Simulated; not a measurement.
In2Au under changes of volume

One of the cells (22.907 Å³/atom); the others are scaled copies at fixed shape and fractional positions:

```xyz
3
Lattice="0.0000 3.2510 3.2510 3.2510 0.0000 3.2510 3.2510 3.2510 0.0000" Properties=species:S:1:pos:R:3 pbc="T T T"
Au    0.0000    0.0000    0.0000
In    4.8765    4.8765    4.8765
In    1.6255    1.6255    1.6255
```

| Quantity | Value |
| --- | --- |
| Program | unnamed code |
| Functional | PBE |
| Potentials or basis | built-in PAW |
| Cutoff | 420 eV (not typed: the program's choice for these potentials) |
| k mesh | 7 × 7 × 7 |
| Occupations | fermi-dirac, width 0.05 eV |
| Spin | no spin polarisation |

```tsv
volume (Å³/atom)	energy over the lowest point (meV/atom)	pressure (GPa)
21.532	109.31	12.0
21.990	78.52	9.8
22.448	53.82	7.8
22.907	34.50	6.0
23.365	?	?
23.823	7.93	3.3
24.281	0.00	2.1
```

Task: What does the run at 23.365 Å³/atom give?

Result: Energy over the lowest point 19.41 meV/atom; pressure 4.6 GPa.

Worked out: A Birch-Murnaghan fit of order 3 (a polynomial in V^(-2/3)) to the other rows has no minimum within the range. It gives 19.32 meV/atom at 23.365 Å³/atom, against the run's 19.41, and -dE/dV = 4.6 GPa, against 4.6.

Energies are extrapolated to zero smearing.

Run times: 7 timed runs behind this (PBE single point; inputs of 3 atoms) took 0.81 to 1.1 s of wall time each (median 1 s), on 2 threads of Intel Xeon Platinum 8488C (Sapphire Rapids). Launch command: `dft run input.yaml --threads 2 --pin off --max-ram 5632MiB --backend cpu --events-out ev --progress --plain --runs-dir out`. The hosts were shared, so the times are rough. The program was a development build.
